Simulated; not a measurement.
Runs of the program on TiTe. The structure is hexagonal, space group P6_3/mmc (No. 194). The conventional cell has a = 3.842 Å, b = 3.842 Å, c = 6.403 Å, α = 90.00°, β = 90.00°, γ = 120.00°. Te (site symmetry -6m2) has 6 Ti at 2.74 Å as nearest neighbours. Ti (site symmetry -3m) is surrounded by 6 Te at 2.74 Å.

```csv
screening (1/Å),gap on the mesh (eV),pressure (GPa)
0.2,none,4.8
0.3,none,(b)
0.4,none,5.7
0.1,none,4.5
0.15,none,4.6
0.6,none,(a)
```

Alike in all rows: task single point; level HSE06 form with a typed share of exact exchange; potentials or basis built-in PAW; no spin polarisation; cell as given; k mesh 4 × 4 × 2; cutoff (eV) 420; smearing fermi-dirac 0.05 eV; the mesh is coarse, so values aren't converged.

Problem. Fill in the values left out.

Solution. (a) 6.5; (b) 5.3.

Caveats: all runs use coarse meshes; the PAW data sets come from PBE, with cores solved anew for the run's functional, which leaves a small shift of forces and pressure; the thresholds are loose for stress.

A k mesh can miss the band edges, and the runs leave out spin-orbit coupling on Te.

A gap of «none» marks a metal or a gap under the smearing width.

Time and hardware: 6 timed runs behind this (inputs of 4 atoms) took 18 s to 1.9 min of wall time each (median 20 s), on 2 threads of Intel Xeon 6975P-C (Granite Rapids). The hosts were shared, so the times are rough. The program was a development build.
